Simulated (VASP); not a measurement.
InCo3N:

```
In Co N
1.0
     3.82710    0.00000    0.00000
     0.00000    3.82710    0.00000
     0.00000    0.00000    3.82710
In Co N
1 3 1
Direct
  0.00000 0.00000 0.00000
  0.00000 0.50000 0.50000
  0.50000 0.00000 0.50000
  0.50000 0.50000 0.00000
  0.50000 0.50000 0.50000
```

The cell comes from a database or a generator and needn't be the stable form of this composition.

Base run:

* Program: VASP 6.6.1
* Functional: PBEsol
* Potentials or basis: VASP PAW PBE potentials, release 64 (In_d, Co, N)
* Cutoff: 520 eV
* k mesh: 5 × 5 × 5
* Occupations: fermi-dirac, width 0.05 eV
* Spin: collinear spin, ferromagnetic start
* Starting moments: [0.0, 2.0, 2.0, 2.0, 0.0] μB

Its results: pressure -6.1 GPa; net moment 2.58 μB per cell; site moments In -0.05; Co +0.86; N +0.09 μB.

Q: The run is repeated on the same cell with these changes: functional from PBEsol to RPBE. What comes out?

A: Pressure 8.5 GPa; net moment 2.87 μB per cell; site moments In -0.05; Co +0.96; N +0.11 μB.

RPBE binds less tightly than PBEsol, so the same cell stands under more pressure.

Caveats: the PAW data sets were made with another functional, which shifts forces and pressure a little.

Wall time of the runs with 5 atoms in the input: PBEsol band structure, 1.9 min; RPBE band structure, 1.9 min. They ran on one MPI rank of Intel Xeon Platinum 8259CL (Skylake/Cascade Lake). Launch command: `mpirun -np 1 vasp_std > vasp.out`. The times give a sense of scale, and aren't a controlled comparison. The hosts were shared with other jobs, which can slow a run.
